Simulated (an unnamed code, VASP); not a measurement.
One calculation of Ta2Si, two programs

The input POSCAR:

```
Ta2Si
1.0
   -3.1352151937      3.0490344036      2.5335149993
    3.0934842448     -3.0435399949      2.4757331291
    3.1303686861      3.0386934872     -2.5267923988
Ta Si
4 2
Direct
    0.6550624683      0.8006492982      0.5160073376
    0.8287755016      0.3508092333      0.1609851986
    0.3803075488      0.1684540182      0.5109796438
    0.1759711353      0.6916033230      0.8411975825
    0.2697333859      0.2604811963     -0.0109546062
    0.7722034753      0.7847609141     -0.0022377297
```

File INCAR.step1:

```
SYSTEM = Ta2Si
  ALGO = Normal
  EDIFF = 1E-4
  ENCUT = 520
  GGA = PE
  ISMEAR = 0
  LASPH = .TRUE.
  LCHARG = .FALSE.
  LREAL = .FALSE.
  LWAVE = .TRUE.
  NBANDS = 35
  NELM = 100
  PREC = Accurate
  SIGMA = 0.1
```

The input INCAR.step2:

```
SYSTEM = Ta2Si
  ALGO = Normal
  EDIFF = 1E-7
  ENCUT = 520
  ISIF = 2
  ISMEAR = 0
  ISTART = 1
  LASPH = .TRUE.
  LCHARG = .FALSE.
  LMIXTAU = .TRUE.
  LREAL = .FALSE.
  LWAVE = .FALSE.
  METAGGA = R2SCAN
  NBANDS = 35
  NELM = 100
  PREC = Accurate
  SIGMA = 0.1
```

Contents of KPOINTS:

```
k-points
0
G
  1 1 1
  0 0 0
```

Input for the unnamed code:

```yaml
crystal:
  lattice:
    - [-3.1352151937, 3.0490344036, 2.5335149993]
    - [3.0934842448, -3.0435399949, 2.4757331291]
    - [3.1303686861, 3.0386934872, -2.5267923988]
  atoms:
    - { symbol: Ta, position: [0.6550624683, 0.8006492982, 0.5160073376] }
    - { symbol: Ta, position: [0.8287755016, 0.3508092333, 0.1609851986] }
    - { symbol: Ta, position: [0.3803075488, 0.1684540182, 0.5109796438] }
    - { symbol: Ta, position: [0.1759711353, 0.691603323, 0.8411975825] }
    - { symbol: Si, position: [0.2697333859, 0.2604811963, -0.0109546062] }
    - { symbol: Si, position: [0.7722034753, 0.7847609141, -0.0022377297] }
basis:
  ecutwfc: 500
kpoints:
  mp_grid: { grid: [1, 1, 1] }
hamiltonian:
  xc: r2scan
scf:
  occupations: { method: gaussian, width: 0.1 }
output:
  forces: true
  stress: true
  eigenvalues: true
```

Change from the starting cell: kmesh displaced: [1, 1, 1] Gamma-centred.

Alike in both runs: task single point; functional r2SCAN; k mesh 1 × 1 × 1; occupations gaussian, width 0.1 eV; no spin polarisation.

```csv
,VASP,unnamed code
version,VASP 6.6.1,unnamed code
potentials or method,"VASP PAW PBE potentials, release 64 (Ta_pv, Si)","scalar-relativistic, plane waves, PAW"
plane-wave cutoff (eV),520,500
valence electrons in the cell,52,60
```

```tsv
	VASP	unnamed code	unnamed code less VASP
gap on the k mesh at the Fermi level (eV)	0.70	0.70	-0.001
least direct gap on the mesh (eV)	0.70	0.70	-0.001
pressure (GPa)	15.6	15.0	-0.58
largest component of the traceless stress (GPa)	27.26	27.20	-0.061
rms of the force components (eV/Å)	2.164	2.168	+0.0041
```

Atom by atom the forces differ by 0.018 eV/Å (rms over components). With one functional, cell and mesh, what is left measures potentials, basis and numerics. The two sets of potentials don't hold the same shells in valence.

Caveats: the k mesh is coarse (spacing up to 1.62 Å⁻¹), so the values aren't converged; so large a pressure means that the cell lies far from this level's equilibrium, or that cutoff or potentials fall short (VASP); the potentials were made for another functional, which shifts forces and pressure (VASP); spin-orbit coupling is left out, which moves the levels of the heavy elements; an odd mesh through Γ misses points on the zone boundary, where band edges often lie.

How long it took:

|  | unnamed code | VASP |
| --- | --- | --- |
| wall time | 6.8 s | not given |
| run on | 1 thread | 1 core |
| processor | AMD EPYC 7R43 (Zen 3) | AMD EPYC 9R14 (Zen 4) |
| launch command | `dft run input.yaml --threads 1 --pin off --max-ram 2560MiB --backend cpu --events-out ev --progress --plain --runs-dir out` | `mpirun -np 1 vasp_gam > vasp.out` |

Each time is that of a single run on a host shared with other jobs, which can slow it. A time includes anything else that the run computed. The unnamed code was a development build. These times show the scale of the cost.
